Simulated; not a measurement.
# InGa$_{2}$N$_{3}$: pressure coefficient of the gap from its deformation potential

All numbers below come from an electronic-structure code, DFT PBE, scalar-relativistic, plane waves, PAW. Cutoff 420 eV, mesh 6×6×6 in the first runs.

The relaxed cell is Cmc2_1 with a = 10.021 Å, b = 5.780 Å, c = 5.398 Å. An equation of state gives B0 = 153.6 GPa at V0 = 13.029 Å³/atom, and gaps on the k mesh of 1.029 eV at 12.638 Å³/atom, 0.875 eV at 13.028 Å³/atom, 0.724 eV at 13.419 Å³/atom.

Task: Predict dE_g/dP at zero pressure, and compare with cells relaxed under pressure.

Result: A parabola in ln V through the three points has the slope a = dE_g/d ln V = -5.07 eV at V0. Since dP = −B d ln V, dE_g/dP = −a/B = 33.0 meV/GPa. Separate runs under pressure gave gaps (over the zone) of 0.840 eV at -1.02 GPa, 0.875 eV at 0.00 GPa, 0.908 eV at 1.02 GPa, a slope of 33.1 meV/GPa at zero. The two routes agree within 0.1 meV/GPa. Compression widens this gap. Pressure coefficients of semilocal functionals are as a rule better than their gaps.

Time and hardware: 15 of the runs behind this (inputs of 12 atoms) took 38 s to 3.4 min of wall time each (median 2 min), on 2 threads of various Arm Neoverse and Intel Xeon processors. The hosts were shared, so the times are rough. The program was a development build.
